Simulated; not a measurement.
**How much does the functional matter for the cell of NaYS$_{2}$?**

The starting cell is an entry of the Crystallography Open Database, a measured cell (2014, 302 K):

```
CELL_PARAMETERS angstrom
1.98020 1.14327 6.62233
-1.98020 1.14327 6.62233
0.00000 -2.28654 6.62233
ATOMIC_POSITIONS crystal
Na 0.00000 0.00000 0.00000
Y 0.50000 0.50000 0.50000
S 0.24260 0.24260 0.24260
S 0.75740 0.75740 0.75740
```

Atoms and cell were relaxed at zero pressure with plane-wave PAW DFT (one set of PAW datasets, made under PBE, for all functionals; 420 eV; 8×8×8 Γ-centred mesh, fermi-dirac occupations of width 0.020 eV; no spin polarisation, no spin-orbit coupling, no dispersion correction), keeping the symmetry (R-3m, No. 166).

What cells and energies do LDA, PBEsol, PBE give?

The relaxed conventional cells:

| functional | a (Å) | c (Å) | volume (Å³/atom) | formation energy (eV/atom) |
| --- | --- | --- | --- | --- |
| LDA | 3.897 | 19.371 | 21.23 | -1.941 |
| PBEsol | 3.935 | 19.769 | 22.09 | -1.896 |
| PBE | 3.984 | 20.046 | 22.97 | -1.879 |
| the entry | 3.960 | 19.867 | 22.49 | – |

LDA gives the smallest volume and PBE the largest, 8.2 % more, the usual order, since LDA overbinds and PBE's gradient terms loosen the lattice. Against the entry's volume: LDA -5.6 %, PBEsol -1.8 %, PBE +2.1 %; PBEsol and PBE come about as near. The formation energies span 0.06 eV an atom, lowest under LDA.

Caveats: each relaxation keeps the start's symmetry, so a distorted cell may lie lower; computed cells are at 0 K with fixed nuclei, while the entry holds thermal expansion, often some tenths of a per cent in volume and more in soft crystals; formation energies are at zero smearing against the elements' usual phases under the same functional, gases as free molecules, uncorrected.

Cost: 4 timed runs behind this (inputs of 4 atoms) took 12 to 17 s of wall time each, on 2 threads of Intel Xeon Platinum 8375C (Ice Lake). Launch command: `dft run input.yaml --threads 2 --pin off --max-ram 5632MiB --backend cpu --events-out ev --progress --plain --runs-dir out`. The hosts were shared, so the times are rough. The program was a development build.
